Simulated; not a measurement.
A plane-wave DFT run (scalar-relativistic PAW potentials unless the input names others): input and command.

```yaml
crystal:
  lattice:
    - [2.883470478, -2.883470478, 0.0]
    - [2.883470478, 0.0, -2.883470478]
    - [6.3442912253, 6.3442912253, 6.3442912253]
  atoms:
    - { symbol: Al, position: [0.3333333333, 0.3333333333, 0.4923733123] }
    - { symbol: Al, position: [0.6666666667, 0.6666666667, 0.1893743509] }
    - { symbol: Al, position: [1.0, 0.0, 0.7953722737] }
    - { symbol: Cu, position: [0.6666666667, 0.6666666667, 0.643872793] }
    - { symbol: Cu, position: [1.0, 0.0, 0.3408738316] }
    - { symbol: Cu, position: [0.3333333333, 0.3333333333, 0.0378748702] }
    - { symbol: Cu, position: [0.6666666667, 0.6666666667, 0.4166235719] }
    - { symbol: Cu, position: [1.0, 0.0, 0.1136246105] }
    - { symbol: Cu, position: [0.3333333333, 0.3333333333, 0.7196225333] }
    - { symbol: Cu, position: [0.6666666667, 0.6666666667, 0.871122014] }
    - { symbol: Cu, position: [1.0, 1.0, 0.5681230526] }
    - { symbol: Cu, position: [0.3333333333, 0.3333333333, 0.2651240912] }
basis:
  ecutwfc: 420
kpoints:
  mp_grid: { grid: [1, 1, 1] }
hamiltonian:
  xc: pbesol
scf:
  occupations: { method: gaussian, width: 0.15 }
  max_iter: 60
output:
  forces: true
  eigenvalues: true
  stress: true
```

```bash
dft run input.yaml --threads 2 --pin off --max-ram 5120MiB --backend cpu --events-out ev --progress --plain --runs-dir out
```

Abridged log:
```
Pseudopotentials: kind: paw
Pseudopotential: Al, paw, valence charge 3, recommended cutoff 420 eV (normal)
Pseudopotential: Cu, paw, valence charge 19, recommended cutoff 420 eV (normal)
Functional definition: PBEsol
Crystal: 12 atoms, lattice volume = 158.247 Å³
Basis set: ecut = 420 eV, 3097 PW (Γ), exchange–correlation on 60×60×150 points (8 copies of the dense FFT grid, shifted against one another)
Bands: 108, of which v1, the nominal top of the filled ones, is band 90 counted from 1 (89 counted from 0)
Symmetry: 6 space group operations
Space group: P3m1 (ITA 156), of the structure as read, at distance tolerance 5.4e-5 Å
k-points: 1
Initial density: superposition of atomic densities (neutral atoms: chi_scale 0, normalization atom), corrected by the library's trained network
Initial wavefunctions: pseudopotential atomic-orbital guess
Functional: x = pbesol(κ = 0.804, μ = 0.12345679), c = pbesol(β = 0.046)
SCF iter   1: F=—  HF=-60848.095151 eV  |F-HF|=—  |Δ(HF+E_count)|=         —  Δρ=2.30e-2  dr2=3.42e0  ethr=1.77e-3  ⟨swp⟩=6.0  Hψ=404  notcnv=0
SCF iter   2: F=—  HF=-60847.929032 eV  |F-HF|=—  |Δ(HF+E_count)|=   1.66e-1  Δρ=1.32e-2  dr2=8.85e-1  ethr=1.77e-3  ⟨swp⟩=1.0  Hψ=125  notcnv=0
SCF iter   3: F=—  HF=-60847.856240 eV  |F-HF|=—  |Δ(HF+E_count)|=   7.28e-2  Δρ=9.42e-3  dr2=1.21e-1  ethr=4.92e-4  ⟨swp⟩=2.0  Hψ=113  notcnv=0
SCF iter   4: F=—  HF=-60847.834472 eV  |F-HF|=—  |Δ(HF+E_count)|=   2.18e-2  Δρ=2.54e-3  dr2=2.02e-2  ethr=6.74e-5  ⟨swp⟩=2.0  Hψ=153  notcnv=0
SCF iter   5: F=—  HF=-60847.832177 eV  |F-HF|=—  |Δ(HF+E_count)|=   2.30e-3  Δρ=8.96e-4  dr2=3.85e-3  ethr=1.12e-5  ⟨swp⟩=1.0  Hψ=125  notcnv=0  defer=5
SCF iter   6: F=—  HF=-60847.831842 eV  |F-HF|=—  |Δ(HF+E_count)|=   3.35e-4  Δρ=7.41e-4  dr2=1.07e-3  ethr=2.14e-6  ⟨swp⟩=2.0  Hψ=137  notcnv=0  defer=5
SCF iter   7: F=—  HF=-60847.831702 eV  |F-HF|=—  |Δ(HF+E_count)|=   1.40e-4  Δρ=2.61e-4  dr2=1.96e-4  ethr=5.93e-7  ⟨swp⟩=2.0  Hψ=147  notcnv=0  defer=5
SCF iter   8: F=—  HF=-60847.831681 eV  |F-HF|=—  |Δ(HF+E_count)|=   2.15e-5  Δρ=1.13e-4  dr2=4.11e-5  ethr=1.09e-7  ⟨swp⟩=2.0  Hψ=153  notcnv=0  defer=5
SCF iter   9: F=—  HF=-60847.831697 eV  |F-HF|=—  |Δ(HF+E_count)|=   1.64e-5  Δρ=1.16e-4  dr2=2.87e-5  ethr=2.28e-8  ⟨swp⟩=2.0  Hψ=155  notcnv=0  defer=5
SCF iter  10: F=—  HF=-60847.831694 eV  |F-HF|=—  |Δ(HF+E_count)|=   3.49e-6  Δρ=3.18e-5  dr2=3.23e-6  ethr=1.60e-8  ⟨swp⟩=3.0  Hψ=197  notcnv=0  defer=5
SCF iter  11: F=—  HF=-60847.831693 eV  |F-HF|=—  |Δ(HF+E_count)|=   1.66e-7  Δρ=2.06e-5  dr2=7.45e-7  ethr=1.80e-9  ⟨swp⟩=2.0  Hψ=135  notcnv=0  defer=5
SCF iter  12: F=—  HF=-60847.831693 eV  |F-HF|=—  |Δ(HF+E_count)|=   5.58e-8  Δρ=1.90e-5  dr2=3.46e-7  ethr=4.14e-10  ⟨swp⟩=2.0  Hψ=187  notcnv=0  defer=5
SCF iter  13: F=-60847.831693 eV  HF=-60847.831693 eV  |F-HF|=8.85e-8  |Δ(HF+E_count)|=   6.44e-8  Δρ=5.34e-6  dr2=7.87e-8  ethr=5.56e-11  ⟨swp⟩=8.0  Hψ=507  notcnv=0
SCF 1 converged in 13 iterations: F = -60847.831693 eV  dr2 = 7.87e-8
SCF converged after 13 iterations
Free energy (F): -60847.831693 eV
Harris-Foulkes:  -60847.831693 eV  (|F-HF|=8.85e-8)
Internal energy: -60847.485337 eV  (E = F + TS)
E sigma→0 (E₀):  -60847.658515 eV
Entropy (-TS):   -0.346356 eV (-28.863 meV/atom)
Fermi energy:    16.466356 eV
--- Forces (eV/Å), atoms counted from 1 ---
  atom   1  Al     0.06085277     0.06085277     0.06085277
  atom   2  Al     0.59927471     0.59927471     0.59927471
  atom   3  Al    -0.28957220    -0.28957220    -0.28957220
  atom   4  Cu    -0.16384374    -0.16384374    -0.16384374
  atom   5  Cu     0.56808135     0.56808135     0.56808135
  atom   6  Cu     0.42872831     0.42872831     0.42872831
  atom   7  Cu    -0.72654362    -0.72654362    -0.72654362
  atom   8  Cu    -1.24025890    -1.24025890    -1.24025890
  atom   9  Cu    -0.52247326    -0.52247326    -0.52247326
  atom  10  Cu     0.94026056     0.94026056     0.94026056
  atom  11  Cu     0.29911547     0.29911547     0.29911547
  atom  12  Cu     0.04636534     0.04636534     0.04636534
--- Stress (GPa, compression-positive) ---
        8.798006       9.878726       9.878726
        9.878726       8.798006       9.878726
        9.878726       9.878726       8.798006
  P = ⅓ Tr σ = 8.7980 GPa (87.980 kbar)
```

**Question.** What is wrong with this input?

**Answer.** The fault is one k-point for a small cell (kpoints.mp_grid.grid: [13, 13, 5] → [1, 1, 1], the first being the value of the sound run). Setting it back cures it. The run converged all the same, with an energy at zero smearing 2.1 eV/atom above the reference's, pressure 8.80 GPa, largest force 2.148 eV/Å, no gap on the mesh, so convergence alone doesn't show that an input is right. A reference run from the same start on usual settings converged with pressure -4.70 GPa, largest force 0.741 eV/Å, no gap on the mesh.

The run took 1.8 s on 2 threads of Intel(R) Xeon(R) Platinum 8488C (Sapphire Rapids), on a shared host, peak memory 0.38 GiB.